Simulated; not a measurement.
**AlP: from supercell energies to defect levels (Mg on the Al site)**

Computed with DFT PBE, scalar-relativistic, plane waves, PAW. Run with 420 eV cutoff, 2×2×2 k-mesh, shifted by half a step, Gaussian smearing of 0.01 eV, collinear spin in charge 0 alone.

Host crystal, relaxed:

```
Al P
1.0
     0.00000    2.75367    2.75367
     2.75367    0.00000    2.75367
     2.75367    2.75367    0.00000
Al P
1 1
Direct
  0.00000 0.00000 0.00000
  0.75000 0.75000 0.75000
```

The Mg on the Al site was set at (0.000, 0.000, 0.000) of the host cell, in a supercell of 32 sites (668 Å³), relaxed at fixed cell in each charge q, from a start with the atoms near it displaced at random. The host's Kohn–Sham gap is 1.63 eV and its static dielectric constant 10.4 (mean). For each charge: the supercell's free energy over the neutral one with q electrons exchanged at the valence band top, F(q) − F(0) + qE_v; the image-charge term; and the term that aligns the potential far from the defect with the host's.

| q | F(q) − F(0) + qE_v (eV) | image charge (eV) | alignment (eV) |
| --- | --- | --- | --- |
| +1 | 0.240 | 0.229 | -0.017 |
| 0 | 0.000 | 0.000 | 0.000 |
| -1 | -0.145 | 0.229 | -0.070 |

Q: Add the terms and find the levels between neighbouring charges, ε(q/q′) = [A(q′) − A(q)]/(q − q′), with and without the two corrections.

A: A(q): 0.452 eV for +1, 0.000 eV for 0, 0.014 eV for -1.
| level | corrected (eV over E_v) | uncorrected (eV) |
| --- | --- | --- |
| (+1/0) | -0.45 | -0.24 |
| (0/-1) | 0.01 | -0.15 |

As a check, a point charge in a simple cubic cell of this volume has q²αe²/(2εL) = 0.225 q² eV (e² = 14.40 eV Å, α = 2.837, L = 8.74 Å); the shape of the real cell can change it somewhat. The term grows as q², so it pushes donor levels down and acceptor levels up. The program doubts the alignment for q = +1, -1, so levels beside it are uncertain by about that term.

Q: Which of these charges is lowest with the Fermi level at the valence band top, at mid-gap and at the conduction band bottom?

A: The line A(q) + qE_F that lies lowest gives the charge: 0 at E_F = 0.00 eV, -1 at E_F = 0.82 eV, -1 at E_F = 1.63 eV. (+1/0) falls outside this Kohn–Sham gap, so the change of charge isn't reached within it; the real gap is usually wider and may hold a localised level, while a level that comes from a carrier in the host's bands only marks the band edge and moves with it. In charge +1, 0 the cell has partly filled levels, from a carrier spread over the host's bands, a defect level that the small cell broadens into a band, or a degenerate defect level, so the levels beside it are doubtful. In charge +1 the extra carrier may sit in the host's bands, sampled away from their edge; a term of -0.45 eV would put the level beside it at that edge (it also undoes corrections that don't apply to a spread carrier) and isn't included above. Charges beyond those computed could lie lower near the band edges.

Q: The neutral defect forms at 1.49 eV with atoms taken from and returned to the elements. What are the formation energies at those three Fermi levels, and what share of sites would hold the defect at 1200 K with E_F at mid-gap, if the host still stood at that temperature?

A: E_f = E_f(0) + A(q) + qE_F = 1.49, 0.68, -0.13 eV. In the dilute limit the share is exp(−E_f/k_BT) = exp(−0.684/0.1034) = 1.3×10⁻³, leaving out degeneracy and vibrational entropy. A negative value marks a Fermi level that can't be reached at these chemical potentials: the defect would form first and pull it back. Both elements stand at their elemental potentials, a limit that the host or competing compounds often put out of reach. The small cell and the narrow Kohn–Sham gap leave errors of tenths of an eV or more, which change the share by orders of magnitude.

Timing: 7 of the runs behind this needed 1.9 to 68 s of wall time each (median 5.6 s), on 1 to 4 threads of Arm Neoverse V1 or Intel Xeon Platinum 8488C (Sapphire Rapids), where recorded. Of these: PBE single point, 3.9 s on 4 threads; PBE relaxation (3 runs), 20 to 68 s each on 4 threads. Launch command of the longest: `dft run input.yaml --threads 4 --pin off --max-ram 10240MiB --backend cpu --events-out ev --progress --plain --runs-dir out`. Each time covers all that its run computed. Some machines were shared, and the program was a development build.
